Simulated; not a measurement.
**MnHg: strain energy, fitted**

MnHg, Pm-3m, a = 3.240 Å. The structure is a COD entry; whether it is the stable form wasn't checked. The program: PBEsol, PAW, 420 eV, Γ-centred 16×16×16 mesh on 2 atoms, Gaussian smearing 0.10 eV; collinear spin, largest moment 3.7 μB. Series: shear of c along a, cell held, atoms fixed by symmetry; x is the strain in per cent (engineering shear). y is the free energy over the unstrained cell, V0 = 17.000 Å³/atom. Symmetry makes y even in x.

```
x (%) y (meV/atom)
  0.0          0.00
  2.0          1.10
  4.0          4.53
  6.0         10.50
  8.0         19.05
 12.0             ?
```

**Question.** Fit y = c2 x² + c4 x⁴ to the other rows, turn c2 into a modulus, and predict the missing energy.

**Answer.** Least squares on the rows shown. y = 0.28146 x² + 0.00025529 x⁴. In eV per unit strain² c2 is 2.815; this is the shear stiffness (E = ½ C V0 γ²): 2 × 2.815 × 160.2 / (17.000) = 53 GPa. At x = 12.0 the fit asked for gives 45.82 meV/atom. The run gave 43.68 meV/atom, so the fit is 2.14 meV/atom too high, 4.9 % of the span of the series, against an rms of 0.03 meV/atom on the fitted rows. The row lies outside the fitted range. With a term in x⁶ added, a fit to the same known rows predicts 39.59 meV/atom, which misses by about as much or more on the other side: the known rows don't fix the higher terms.

Only parallel moments were tried here. Spin–orbit coupling is left out, which can shift energies with elements as heavy as these.

Cost: 6 of the runs behind this (PBEsol single point; inputs of 2 atoms) needed 10 s to 2.5 min of wall time each (median 2.4 min), on one thread of Arm Neoverse V1 or Intel Xeon 6975P-C (Granite Rapids). Launch command: `dft run input.yaml --threads 1 --pin off --max-ram 2560MiB --backend cpu --events-out ev --progress --plain --runs-dir out`. The hosts were shared with other jobs. The program was a development build.
